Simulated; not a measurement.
# HgTe (P3_121): reference runs

Reference runs on HgTe: the cell as given.

All numbers are computed with an electronic-structure code; they aren't measurements. Logs are shortened: lines on timing, memory, paths and dates and some standing lists are left out, and cuts for length are marked.

## 1. The crystal as given

It takes space group P3_121 (No. 152, trigonal). Conventional cell: a = 4.655 Å, b = 4.655 Å, c = 10.423 Å, α = 90.00°, β = 90.00°, γ = 120.00°. Hg (site symmetry 2) is surrounded by 2 Te at 2.72 Å. Te (site symmetry 2) is surrounded by 2 Hg at 2.72 Å.

Measurements of this composition are mostly on another form, of space group No. 216.

## 2. Single point, PBEsol

input.yaml reads:

```yaml
crystal:
  lattice:
    - [4.6554375016, 0.0, 0.0]
    - [-2.3277187508, 4.0317271421, 0.0]
    - [0.0, 0.0, 10.42318864]
  atoms:
    - { symbol: Hg, position: [0.68385847, 0.0, 0.3333333333] }
    - { symbol: Hg, position: [0.0, 0.68385847, 0.6666666667] }
    - { symbol: Hg, position: [0.31614153, 0.31614153, 0.0] }
    - { symbol: Te, position: [0.51442905, 0.0, 0.8333333333] }
    - { symbol: Te, position: [0.0, 0.51442905, 0.1666666667] }
    - { symbol: Te, position: [0.48557095, 0.48557095, 0.5] }
kpoints:
  mp_grid: { grid: [7, 7, 3] }
scf:
  occupations: { method: fermi_dirac, width: 0.05 }
hamiltonian:
  xc: pbesol
  pseudopotentials: { kind: all_electron, lapw: { basis_error: 0.001 } }
output:
  forces: true
  stress: true
  eigenvalues: true
  populations: true
```

Potentials or basis: all-electron LAPW, scalar-relativistic.

On the command line:

```console
dft run input.yaml --threads 4 --pin off --max-ram 12288MiB --backend cpu --events-out ev --progress --plain --runs-dir out
```

Output:

```text
Warning: RAYON_NUM_THREADS=4 ignored (pool sized by the plan → 4); use --threads N
Hg: projections on atomic orbitals take those of the free atom 1s2 2s2 2p6 3s2 3p6 3d10 4s2 4p6 4d10 4f14 5s2 5p6 5d10 6s2, of charge +0.00 (hamiltonian.pseudopotentials.projection_atoms)
Te: projections on atomic orbitals take those of the free atom 1s2 2s2 2p6 3s2 3p6 3d10 4s2 4p6 4d10 5s2 5p4, of charge +0.00 (hamiltonian.pseudopotentials.projection_atoms)
LAPW: plane waves up to 8.535 Å⁻¹, error target 1.0e-3 eV per atom; small_component_spin mean_spin; Te in spheres of 1.344 Å, 24 of its electrons in bands, Dirac shells []; Hg in spheres of 1.376 Å, 44 of its electrons in bands, Dirac shells [] (how accurate: hamiltonian.pseudopotentials.lapw.basis_error, Limitations)
Engine: dft, x86_64-unknown-linux-gnu
Pseudopotentials: kind: all_electron
Pseudopotential: Hg, LAPW, valence charge 44, lapw/all_electron/scalar/gaussian/Hg, Koelling and Harmon's equation, gaussian nucleus
Pseudopotential: Te, LAPW, valence charge 24, lapw/all_electron/scalar/gaussian/Te, Koelling and Harmon's equation, gaussian nucleus
Functional definition: PBEsol
  exchange = pbesol_x
  correlation = pbesol_c
Crystal: 6 atoms, lattice volume = 195.638 Å³
Basis set: ecut = 277.5373135082915 eV, 2033 PW (Γ), exchange–correlation at level 2
Bands: 123, of which v1, the nominal top of the filled ones, is band 102 counted from 1 (101 counted from 0)
Symmetry: 6 space group operations
Space group: P3121 (ITA 152), of the structure as read, at distance tolerance 5.8e-5 Å
k-points: 20 of 147 (time reversal used)
Non-local potential: Hg, projectors of the file, none
Non-local potential: Te, projectors of the file, none
Initial density: superposition of atomic densities (chi_scale 0.1, normalization cell, long waves kept (reshape's long-wave potential 0.00 eV rms))
Initial wavefunctions: plane waves of lowest kinetic energy (no species holds an atomic orbital)
Functional: x = pbesol(κ = 0.804, μ = 0.12345679012345678), c = pbesol(β = 0.046)
iter 1 solved again at ethr=7.73e-4 eV; its pass at ethr=1.00e-1 eV (dr2=1.58e0 eV) is discarded
SCF iter   1: F=—  HF=-2155472.416000 eV  |F-HF|=—  |Δ(HF+E_count)|=         —  Δρ=1.96e-2  dr2=1.58e0  ethr=7.73e-4  ⟨swp⟩=2.1  Hψ=15105  notcnv=0
preconditioner: auto → Resta (q_TF=auto, 2.747 Å⁻¹)  ε∞=3.7  [insulator: Δε(μ)=0.835 eV  Ē_g=11.957 eV  σ=0.050 eV  W_gap=1.00  n_scr=56 (ndim 8)  ℏωp=19.5 eV  f_vac=0.248  D(μ)=0.00/eV (n_scr^D=0)  ε∞_Penn≈3.7]
SCF iter   2: F=—  HF=-2155471.730150 eV  |F-HF|=—  |Δ(HF+E_count)|=   6.86e-1  Δρ=8.33e-3  dr2=2.18e-1  ethr=7.73e-4  ⟨swp⟩=2.1  Hψ=7518  notcnv=0
SCF iter   3: F=—  HF=-2155471.678468 eV  |F-HF|=—  |Δ(HF+E_count)|=   5.17e-2  Δρ=5.61e-3  dr2=1.09e-1  ethr=1.07e-4  ⟨swp⟩=2.0  Hψ=7092  notcnv=0
iter 4 solved again at ethr=2.48e-6 eV; its pass at ethr=5.33e-5 eV (dr2=5.06e-3 eV) is discarded
SCF iter   4: F=—  HF=-2155471.655693 eV  |F-HF|=—  |Δ(HF+E_count)|=         —  Δρ=1.47e-3  dr2=5.06e-3  ethr=2.48e-6  ⟨swp⟩=2.0  Hψ=12409  notcnv=0
the basis was enlarged: its passes take 743.8 KiB over the memory plan, 4 of 4 planned eigensolver slots
SCF iter   5: F=—  HF=-2155471.655080 eV  |F-HF|=—  |Δ(HF+E_count)|=   6.13e-4  Δρ=3.96e-4  dr2=3.72e-4  ethr=2.48e-6  ⟨swp⟩=2.0  Hψ=7092  notcnv=0
SCF iter   6: F=—  HF=-2155471.655207 eV  |F-HF|=—  |Δ(HF+E_count)|=   1.27e-4  Δρ=1.29e-4  dr2=5.81e-5  ethr=1.82e-7  ⟨swp⟩=2.1  Hψ=7099  notcnv=0
SCF iter   7: F=—  HF=-2155471.655229 eV  |F-HF|=—  |Δ(HF+E_count)|=   2.19e-5  Δρ=4.30e-5  dr2=7.96e-6  ethr=2.85e-8  ⟨swp⟩=2.8  Hψ=7142  notcnv=0
SCF iter   8: F=—  HF=-2155471.655221 eV  |F-HF|=—  |Δ(HF+E_count)|=   7.04e-6  Δρ=1.50e-5  dr2=7.69e-7  ethr=3.90e-9  ⟨swp⟩=2.0  Hψ=7096  notcnv=0
SCF iter   9: F=-2155471.655222 eV  HF=-2155471.655222 eV  |F-HF|=3.26e-9  |Δ(HF+E_count)|=   4.31e-7  Δρ=4.65e-6  dr2=6.44e-8  ethr=3.77e-10  ⟨swp⟩=3.0  Hψ=7271  notcnv=0
SCF 1 converged in 9 iterations: F = -2155471.655222 eV  dr2 = 6.44e-8
SCF converged after 9 iterations
Free energy (F): -2155471.655222 eV
Harris-Foulkes:  -2155471.655222 eV  (|F-HF|=3.26e-9)
Internal energy: -2155471.655188 eV  (E = F + TS)
E sigma→0 (E₀):  -2155471.655205 eV
Entropy (-TS):   -0.000034 eV (-0.006 meV/atom)
Fermi energy:    11.427954 eV
--- Per-component energies (eV) ---
  E_band       = -18127.967786
  E_kinetic    = 2416982.275002
  E_xc         = -44099.101845
  E_electrostatic = -4528354.828345  (all electrons and nuclei)
  E_smearing   = -0.000034  (= −TS)
  E_closure    = 0.000000  (closes the sum)
  E_atoms      = -2155458.877563  (free atoms, spherical and without spin; not in F)
  Σ components = -2155471.655222   (vs F -2155471.655222, Δ=0.00e0)
  Basis errors (estimates in eV, not in F): energy 4.7e-4 per atom: plane waves 4.4e-4 (2.5e-4 summed), levels above the bands 2.6e-86, relativity 4.1e-8, radial functions 3.7e-5, core shells 3.1e-8; eigenvalues (radial functions only) 1.4e-6; not estimated: angular momenta, meshes, grids; target (lapw.basis_error) 1.0e-3; muffin-tin radii Te 1.344 Å, Hg 1.376 Å
--- Forces (eV/Å), atoms counted from 1 ---
  atom   1  Hg    -0.03123217    -0.00000000     0.00000000
  atom   2  Hg     0.01561609    -0.02704786    -0.00000000
  atom   3  Hg     0.01561609     0.02704786     0.00000000
  atom   4  Te    -0.01301550    -0.00000000     0.00000000
  atom   5  Te     0.00650775    -0.01127175    -0.00000000
  atom   6  Te     0.00650775     0.01127175     0.00000000
  max |Σ_I F_I| component: 1.73e-17 eV/Å
--- Stress (GPa, compression-positive) ---
       -1.585283      -0.000000      -0.000000
       -0.000000      -1.585283       0.000000
       -0.000000       0.000000      -1.933418
  P = ⅓ Tr σ = -1.7013 GPa (-17.013 kbar)
--- Band table (eV; the first three rows and the last of 20) ---
  k-point 0: bands = ["-333.7827", "-333.7827", "-333.7827", "-333.7806", "-333.7806", "-333.7806", "-333.7439", "-333.7439", "-333.7439", "-333.7416", "-333.7416", "-333.7416", "-333.7379", "-333.7379", "-333.7379", "-147.8471", "-147.8471", "-147.8471", "-103.6975", "-103.6975", "-103.6975", "-98.0048", "-98.0048", "-98.0048", "-97.9622", "-97.9622", "-97.9622", "-97.8801", "-97.8801", "-97.8801", "-81.6997", "-81.6997", "-81.6997", "-81.6996", "-81.6996", "-81.6996", "-81.6733", "-81.6733", "-81.6733", "-81.6716", "-81.6716", "-81.6716", "-81.6645", "-81.6645", "-81.6645", "-81.6620", "-81.6620", "-81.6620", "-81.6609", "-81.6609", "-81.6609", "-52.1788", "-52.1788", "-52.1787", "-52.0519", "-52.0518", "-52.0518", "-52.0442", "-52.0442", "-52.0441", "-25.4537", "-25.4537", "-25.4526", "-25.4487", "-25.4486", "-25.4486", "-25.3711", "-25.3711", "-25.3710", "-25.3331", "-25.3330", "-25.3330", "-25.3218", "-25.3218", "-25.3216", "-0.7796", "0.0646", "0.0646", "3.8624", "3.8624", "4.1305", "4.1630", "4.1630", "4.3050", "4.3825", "4.3880", "4.3880", "4.5751", "4.5751", "4.6069", "4.6400", "4.6400", "4.6669", "6.5894", "6.5894", "9.2523", "9.4430", "9.8858", "9.8858", "10.9142", "10.9367", "10.9367", "11.7250", "13.2497", "13.2497", "14.1670", "14.1670", "14.9838", "15.6002", "15.6002", "16.3420", "17.6088", "17.9093", "17.9093", "18.5699", "18.5699", "18.8980", "19.0145", "19.1171", "19.1171", "20.4088", "20.5785", "20.5785"]
  k-point 1: bands = ["-333.7827", "-333.7827", "-333.7827", "-333.7806", "-333.7806", "-333.7806", "-333.7439", "-333.7439", "-333.7439", "-333.7416", "-333.7416", "-333.7416", "-333.7379", "-333.7379", "-333.7379", "-147.8471", "-147.8471", "-147.8471", "-103.6975", "-103.6975", "-103.6975", "-98.0048", "-98.0048", "-98.0048", "-97.9622", "-97.9622", "-97.9622", "-97.8801", "-97.8801", "-97.8801", "-81.6997", "-81.6997", "-81.6997", "-81.6996", "-81.6996", "-81.6996", "-81.6733", "-81.6733", "-81.6733", "-81.6716", "-81.6716", "-81.6716", "-81.6645", "-81.6645", "-81.6645", "-81.6620", "-81.6620", "-81.6620", "-81.6609", "-81.6609", "-81.6609", "-52.1788", "-52.1788", "-52.1787", "-52.0519", "-52.0519", "-52.0518", "-52.0442", "-52.0442", "-52.0441", "-25.4540", "-25.4533", "-25.4528", "-25.4487", "-25.4486", "-25.4486", "-25.3711", "-25.3711", "-25.3711", "-25.3331", "-25.3330", "-25.3329", "-25.3218", "-25.3217", "-25.3216", "-0.6713", "-0.3653", "0.4296", "3.5689", "4.0285", "4.0920", "4.1805", "4.2540", "4.3196", "4.3306", "4.3839", "4.4068", "4.5699", "4.5910", "4.5979", "4.6185", "4.6625", "4.6707", "6.2024", "7.3931", "8.4389", "9.7625", "9.8398", "9.8893", "10.8393", "10.8776", "11.0881", "12.1686", "12.8790", "13.1987", "13.7826", "15.0614", "15.0895", "15.3125", "16.0251", "16.1655", "17.3029", "17.4039", "17.4866", "17.9305", "18.2868", "18.8424", "18.9964", "19.6607", "19.7744", "20.4378", "20.5143", "21.0455"]
  k-point 2: bands = ["-333.7827", "-333.7827", "-333.7827", "-333.7806", "-333.7806", "-333.7806", "-333.7439", "-333.7439", "-333.7439", "-333.7416", "-333.7416", "-333.7416", "-333.7379", "-333.7379", "-333.7379", "-147.8471", "-147.8471", "-147.8471", "-103.6975", "-103.6975", "-103.6975", "-98.0048", "-98.0048", "-98.0048", "-97.9622", "-97.9622", "-97.9622", "-97.8801", "-97.8801", "-97.8801", "-81.6997", "-81.6997", "-81.6997", "-81.6996", "-81.6996", "-81.6996", "-81.6733", "-81.6733", "-81.6733", "-81.6716", "-81.6716", "-81.6716", "-81.6645", "-81.6645", "-81.6645", "-81.6620", "-81.6620", "-81.6620", "-81.6609", "-81.6609", "-81.6609", "-52.1788", "-52.1788", "-52.1787", "-52.0519", "-52.0519", "-52.0519", "-52.0442", "-52.0442", "-52.0441", "-25.4538", "-25.4537", "-25.4525", "-25.4487", "-25.4486", "-25.4485", "-25.3711", "-25.3711", "-25.3710", "-25.3331", "-25.3330", "-25.3329", "-25.3219", "-25.3218", "-25.3215", "-0.6847", "0.0794", "0.1050", "3.8387", "3.8504", "4.1492", "4.1944", "4.2446", "4.3154", "4.3863", "4.3978", "4.4048", "4.5589", "4.5787", "4.6119", "4.6493", "4.6642", "4.6716", "6.5849", "6.6833", "8.2719", "9.1247", "9.7709", "9.9715", "10.2850", "10.6467", "10.9483", "12.1073", "13.1958", "13.4378", "14.0272", "14.4784", "15.3326", "15.6437", "15.8047", "16.4002", "17.3782", "17.6933", "17.9030", "18.3212", "18.6041", "19.1292", "19.4040", "19.5266", "19.6673", "20.4292", "20.6288", "21.2717"]
  k-point 19: bands = ["-333.7827", "-333.7827", "-333.7827", "-333.7806", "-333.7806", "-333.7806", "-333.7439", "-333.7439", "-333.7439", "-333.7416", "-333.7416", "-333.7416", "-333.7379", "-333.7379", "-333.7379", "-147.8471", "-147.8471", "-147.8471", "-103.6975", "-103.6975", "-103.6975", "-98.0048", "-98.0048", "-98.0048", "-97.9622", "-97.9622", "-97.9622", "-97.8801", "-97.8801", "-97.8801", "-81.6997", "-81.6997", "-81.6997", "-81.6996", "-81.6996", "-81.6996", "-81.6733", "-81.6733", "-81.6733", "-81.6716", "-81.6716", "-81.6716", "-81.6645", "-81.6645", "-81.6645", "-81.6620", "-81.6620", "-81.6620", "-81.6609", "-81.6609", "-81.6609", "-52.1789", "-52.1788", "-52.1788", "-52.0519", "-52.0519", "-52.0519", "-52.0442", "-52.0442", "-52.0442", "-25.4544", "-25.4531", "-25.4524", "-25.4487", "-25.4486", "-25.4483", "-25.3709", "-25.3708", "-25.3708", "-25.3330", "-25.3329", "-25.3328", "-25.3220", "-25.3217", "-25.3211", "-0.0513", "0.0571", "0.2793", "3.6500", "4.1664", "4.2669", "4.2777", "4.3099", "4.3710", "4.4066", "4.4631", "4.5326", "4.6116", "4.6203", "4.6622", "4.6805", "4.7303", "4.8801", "6.3078", "6.4413", "6.7815", "8.0590", "8.4873", "8.8690", "9.1274", "9.4813", "10.3607", "12.4425", "12.8935", "13.3435", "14.7999", "15.0899", "15.6942", "16.2587", "16.6726", "17.0068", "17.5921", "18.1993", "19.1344", "19.2214", "19.5594", "20.0989", "20.4158", "20.9411", "21.4363", "22.0537", "22.4172", "22.8934"]
--- Löwdin populations: 6 sites ---
  site symbol       q [e]
     0     Hg     79.1453
     1     Hg     79.1453
     2     Hg     79.1453
     3     Te     52.6598
     4     Te     52.6598
     5     Te     52.6598
  spilling = 0.001477 (of n_electrons = 396.000000)
```

Run time: 32 s. Hardware: 4 threads of Intel Xeon 6975P-C (Granite Rapids), shared host; peak memory 1.3 GiB.

Results:

- Free energy: -2155471.6552 eV
- Pressure: -1.7 GPa
- Largest force: 0.031 eV/Å
- Band gap on the k mesh: 0.64 eV, indirect (least direct gap 0.79 eV)
- Loewdin charges: Hg +0.85; Te -0.66 e

Forces in eV/Å, atoms in the order of the input:
```
Hg  -0.031  0.000  0.000
Hg   0.016 -0.027  0.000
Hg   0.016  0.027  0.000
Te  -0.013  0.000  0.000
Te   0.007 -0.011  0.000
Te   0.007  0.011  0.000
```

Stress tensor (GPa, compression positive):
```
-1.59  0.00  0.00
 0.00 -1.59  0.00
 0.00  0.00 -1.93
```

Caveat: the atomic charges don't sum to the cell's charge; spin-orbit coupling is left out, which moves the levels of the heavy elements; an odd mesh through Γ misses points on the zone boundary, where band edges often lie.

## 3. Equation of state, PBEsol

Potentials or basis: all-electron LAPW, scalar-relativistic.

No new run: the results of the series are fitted here.

Results:

| Quantity | Value |
| --- | --- |
| Equilibrium volume | 31.32 Å³/atom |
| Bulk modulus at fixed shape and positions | 47 GPa |
| Pressure derivative of the bulk modulus | 5.3 |

Energy against volume, from the lowest point:
| volume (Å³/atom) | energy (meV/atom) |
| --- | --- |
| 30.650 | 2.17 |
| 31.302 | 0.00 |
| 31.954 | 1.83 |
| 32.606 | 7.16 |
| 33.258 | 15.57 |
| 33.911 | 26.67 |
| 34.563 | 40.14 |

Caveat: the cell was scaled at fixed shape and fractional positions, which overstates the stiffness of a crystal with free parameters, most of all of layers and chains. Spin-orbit coupling is left out, which matters for the levels of Hg, Te.
